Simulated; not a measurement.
Crystal: TiClO.

```xyz
6
Lattice="3.3800 0.0000 0.0000 0.0000 3.7900 0.0000 0.0000 0.0000 8.0300" Properties=species:S:1:pos:R:3 pbc="T T T"
Ti    1.6900    0.0000    7.0503
Ti    0.0000    1.8950    0.9797
Cl    0.0000    0.0000    5.4604
Cl    1.6900    1.8950    2.5696
O     0.0000    0.0000    0.5220
O     1.6900    1.8950    7.5080
```

| Property | Result |
| --- | --- |
| Program | unnamed code |
| Task | relaxation of cell and atoms |
| Functional | r2SCAN |
| Potentials or basis | built-in PAW |
| Cutoff | 500 eV (not typed: the program's choice for these potentials) |
| k mesh | 8 × 7 × 4 |
| Occupations | fermi-dirac, width 0.05 eV |
| Spin | no spin polarisation |

At the start: volume 17.14 Å³/atom.

Q: Where does the relaxation end?

A: It ends after 13 steps and the volume is 16.86 Å³/atom (-1.7 %); space group Pmmn (No. 59, to 0.05 Å).

Step by step:
```
step  energy change (eV)  largest force (eV/Å)  volume (Å³)
   1              0.0000                1.6952       102.87
   2             -0.2826                0.2198        99.01
   3             -0.3150                0.1717       100.44
   4             -0.3151                0.1544       101.41
   5             -0.3217                0.0796       101.70
   6             -0.3327                0.2086       101.73
   7             -0.3458                0.2792       102.76
   8             -0.3686                0.4102       103.79
   9             -0.4376                0.2565       103.90
  10             -0.4582                0.1073       101.40
  11             -0.4608                0.0444       100.94
  12             -0.4610                0.0023       101.16
  13             -0.4603                0.0024       101.16
```

Final structure:
```
CELL_PARAMETERS angstrom
3.24595 0.00000 0.00000
0.00000 3.96734 0.00000
0.00000 0.00000 7.85541
ATOMIC_POSITIONS crystal
Ti 0.50000 0.00000 0.90840
Ti 0.00000 0.50000 0.09160
Cl 0.00000 0.00000 0.68226
Cl 0.50000 0.50000 0.31774
O 0.00000 0.00000 0.07566
O 0.50000 0.50000 0.92434
```

Caveat: the plane-wave basis is chosen anew once the cell has moved, so the energies of steps on either side of that aren't comparable; the PAW data sets come from PBE, with cores solved anew for the run's functional, which leaves a small shift of forces and pressure.

Run time: the r2SCAN cell relaxation behind this (6 atoms in its input) needed 3.2 min on 2 threads of Arm Neoverse V2, with a peak memory of 0.69 GiB. Command: `dft run input.yaml --threads 2 --pin off --max-ram 5632MiB --backend cpu --events-out ev --progress --plain --runs-dir out`. The host was shared with other jobs. The program was a development build.
